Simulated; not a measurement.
## Computed properties of RbLaS2

```
Rb La S
1.0
     2.14800    1.24015    7.64333
    -2.14800    1.24015    7.64333
     0.00000   -2.48030    7.64333
Rb La S
1 1 2
Direct
  0.00000 0.00000 0.00000
  0.50000 0.50000 0.50000
  0.23370 0.23370 0.23370
  0.76630 0.76630 0.76630
```

Atom numbers follow the list: Rb1, La2, S3, S4.

The geometry is COD entry 4030785, unchecked; take it as a test cell.

No spin–orbit coupling, which matters for the heavy atoms here.

Methods: DFT, LDA, all-electron LAPW, scalar-relativistic; DFT, LDA, PAW with the program's default frozen-core files, scalar-relativistic.

For LAPW: a Γ-centred 7×7×7 k mesh, Fermi–Dirac smearing of 0.01 eV, basis error target 0.5 meV/atom, no spin polarisation. PAW takes a cutoff of 420 eV at this cell (files made with PBE, cores remade for this functional). The runs share mesh, smearing and spin set-up. Values come from LAPW unless marked.

```
Pressure at this cell                                                                                                  : -2.85 GPa
Band gap                                                                                                               : 2.43 eV, indirect from Γ to F (0.5, 0, 0.5)
Stress xx, yy, zz (compression positive)                                                                               : -2.78, -2.78, -3.00 GPa
Largest force                                                                                                          : 0.256 eV/Å on S4
Smallest direct gap on the path                                                                                        : 2.63 eV
Löwdin charges (with 0.11 e of the cell spilling out of the atomic basis, so their sizes and signs hang on that basis) : Rb1 0.74, La2 0.59, S3 -0.61 e
Bader charges (from the PAW run)                                                                                       : Rb1 +0.76, La2 +1.79, S3 -1.28 e
Volume per atom                                                                                                        : 206.1 bohr³
```

Of two timed runs behind this (inputs of 4 atoms), the shorter took 25 s of wall time and the longer 35 s, on one thread of Intel Xeon 6975P-C (Granite Rapids). Launch command: `dft run input.yaml --threads 1 --pin off --max-ram 4096MiB --backend cpu --events-out ev --progress --plain --runs-dir out`. The hosts were shared with other jobs. The program was a development build.
